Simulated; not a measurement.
# K₂Se: what the numbers say

**The experiment.** The Crystallography Open Database holds a cell as deposited of cubic K2Se (space group Fm-3m), temperature not stated (1963): a = 7.676 Å, 37.69 Å³/atom.

Level of theory: DFT, PBE, scalar-relativistic, no spin polarisation; plane waves to 420 eV with PAW datasets, 8×8×8 k-mesh, Gaussian smearing of 0.05 eV; PAW files: the program's generated set soft_2.

The chain of runs began from a cell as deposited in COD, expanded in volume.

The relaxed structure (symmetry read at 0.01 Å). The structure is cubic, space group Fm-3m (No. 225). Conventional cell: a = 7.747 Å, b = 7.747 Å, c = 7.747 Å, α = 90.00°, β = 90.00°, γ = 90.00°. K (site symmetry -43m) has 4 Se at 3.35 Å as nearest neighbours. Se (site symmetry m-3m) is surrounded by 8 K at 3.35 Å. (Neighbours are counted to 15 % beyond the shortest distance.)

Results at this level of theory:

* Volume: 38.74 Å³/atom
* Band gap: 2.09 eV
* Smallest direct gap: 2.21 eV
* Bader charges: K 0.75; Se -1.51 e
* Formation energy from the elements (0 K, uncorrected): -1.11 eV/atom
* Bulk modulus (Birch–Murnaghan): 15.9 GPa
* Pressure derivative B0′: 4.4

Formal charges K⁺, Se²⁻ balance and leave closed shells on every ion, so a band insulator is expected, and the gap is 2.09 eV.

Question: What kind of gap is it?

Answer: It is indirect: 2.09 eV, against 2.21 eV for the smallest direct gap. Within 0.6 eV of the edges the projected states are 92 % Se 4p at the top of the valence band and 76 % K 4s at the bottom of the conduction band. Crossing the gap moves an electron from the anion's filled p shell to the metal's empty orbitals, as in polar semiconductors.

Shannon's ionic radii give a check on the bond lengths: K⁺ with 4 neighbours 1.37 Å + Se²⁻ 1.98 Å (six-fold value) = 3.35 Å against a computed mean of 3.35 Å. Sums and bonds agree within 3 %, so ion sizes set the bond lengths.

Question: How ionic is it?

Answer: Bader charges against formal ones: K +0.75 (+1), Se −1.51 (−2). The cations give up 75 % of the formal charge; Bader charges stay under formal ones because the anions' density reaches into the cations' basins.

Question: How stiff is it, in energy terms?

Answer: B0·V0 = 15.9 GPa × 38.74 Å³ = 3.83 eV/atom sets the scale: near the minimum ΔE ≈ ½ B0 V0 x², with x = V/V0 − 1, and a pressure of 0.16 GPa squeezes the volume by about 1 %. At the ends of the curve: x = −4.0 % predicts 3.1 meV/atom and the run gives 3.3; x = +4.0 % predicts 3.1 meV/atom and the run gives 2.9. Compression costs more and expansion less than the parabola says, since the crystal stiffens as it shrinks; B0′ measures that.

**Against experiment.** PBE gives 7.747 Å and 38.74 Å³/atom, +2.8 % in volume (+0.9 % in length) from the database's cell. PBE usually overestimates volumes by a few per cent. The static lattice also lacks zero-point motion and thermal expansion, roughly 2.0 to 5.1 % in volume at 300 K (room temperature assumed) by Grüneisen's rule, γ·3k_BT/(B0·V0) with γ of 1 to 2.5, so its own overestimate is larger than the figure.

Semilocal functionals underestimate band gaps, commonly by a third or more.

Time and hardware: 5 of the runs behind this (PBE single point; inputs of 3 atoms) took 1.5 to 13 s of wall time each (median 1.6 s), on 2 threads of Arm Neoverse V2. Launch command: `dft run input.yaml --threads 2 --pin off --max-ram 2662MiB --backend cpu --events-out ev --progress --plain --runs-dir out`. The hosts were shared with other jobs. The program was a development build.
